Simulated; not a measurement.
Find the missing element

Cell vectors (Å):

```
 2.2086  1.2751  7.6646
-2.2086  1.2751  7.6646
 0.0000 -2.5503  7.6646
```

```csv
atom,a,b,c
X,0.0000,0.0000,0.0000
Sb,0.5000,0.5000,0.5000
Te,0.2411,0.2411,0.2411
Te,0.7589,0.7589,0.7589
```

Computed with PBEsol, all-electron LAPW, scalar-relativistic. k mesh 8×8×8, Fermi-Dirac smearing of 0.080 eV.

Harmonic phonons of a crystal by Kohn-Sham DFT at the given cell, standard atomic masses, acoustic sum rule imposed; negative wavenumbers are unstable modes.

| point | q a (r.l.u.) | q b (r.l.u.) | q c (r.l.u.) | branch | phonon wavenumber (cm⁻¹) |
| --- | --- | --- | --- | --- | --- |
| Gamma | 0 | 0 | 0 | 4 | 50.8 |
| Gamma | 0 | 0 | 0 | 5 | 51.1 |
| Gamma | 0 | 0 | 0 | 7 | 67.2 |
| Gamma | 0 | 0 | 0 | 9 | 100.7 |
| Gamma | 0 | 0 | 0 | 11 | 106.6 |
| Gamma | 0 | 0 | 0 | 12 | 132 |

Problem. All X atoms are one element. Which one was computed?

Solution. Tl; the crystal is TlSbTe2 (R-3m).

Known limits: the gap is closed or tiny at this level, so small that the run used smearing; responses move with mesh and smearing; zone-boundary modes aren't tested; no spin-orbit coupling on heavy atoms.

Time and hardware: the PBEsol phonon run behind this took 6.9 min (wall time) on one thread of AMD EPYC 9R45 (Zen 5), with a peak memory of 1.5 GiB. Command: `dft run input.yaml --threads 1 --pin off --max-ram 3072MiB --backend cpu --events-out ev --progress --plain --runs-dir out`. The host was shared, so the time is rough. The program was a development build.
